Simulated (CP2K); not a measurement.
Runs of CP2K 2026.2 on Au. It takes space group Fm-3m (No. 225, cubic). Conventional cell: a = 4.070 Å, b = 4.070 Å, c = 4.070 Å, α = 90.00°, β = 90.00°, γ = 90.00°. Around Au (site symmetry m-3m) lie 12 Au at 2.88 Å. 

```tsv
task	level	cell	quickstep method	EXTRAPOLATION	optimiser	most steps	KEEP_SPACE_GROUP	gap on the mesh (eV)	pressure (GPa)	relaxed volume (Å³/atom)
relaxation of cell and atoms	revPBE+D3(BJ)	relaxed	GPW	USE_PREV_P	BFGS	40	yes	none	0.0	(a)
single point	PBE	cell strained at random at fixed volume	GAPW_XC	-	-	-	-	none	16.5	-
single point	PBE	cell strained at random at fixed volume	GAPW	-	-	-	-	none	16.2	-
single point	PBE	cell strained at random at fixed volume	GPW	-	-	-	-	none	16.5	-
relaxation of cell and atoms	revPBE+D4	relaxed	GPW	USE_PREV_P	BFGS	40	yes	none	0.0	17.60
```

Alike in all rows: potentials or basis POTENTIAL_UZH Au GTH-PBE-q11; TZVP-MOLOPT-PBE-GTH basis; no spin polarisation; k mesh 11 × 11 × 11; smearing fermi-dirac 0.05 eV.

Fill in the values left out.

(a) 17.37.

Caveats: with these potentials and basis sets, volumes of gold and of layered tellurides can stand 1.5 % and more from those of plane-wave programs; the basis of atomic orbitals isn't converged, which shifts pressures, moduli and gaps; the potentials were made for another functional, which shifts forces and pressure (some runs); the run breaks the cell's symmetry a little (some runs); pairwise dispersion overbinds metals, which lowers pressure and volume (some runs).

A k mesh can miss the band edges, and the runs leave out spin-orbit coupling on Au.

A gap of «none» marks a metal or a gap under the smearing width.

Wall time of the runs: PBE single point (3 runs), 3.3 to 9 min each on one thread of Arm Neoverse V2; revPBE+D3(BJ) cell relaxation, 7.9 min on one thread of Arm Neoverse V1; revPBE+D4 cell relaxation, 9.3 min on one thread of Arm Neoverse V1. Launch command of the longest: `OMP_NUM_THREADS=1 cp2k.psmp -i au_vcrelax.inp -o au_vcrelax.out`. Each time covers all that its run computed. The hosts were shared with other jobs.
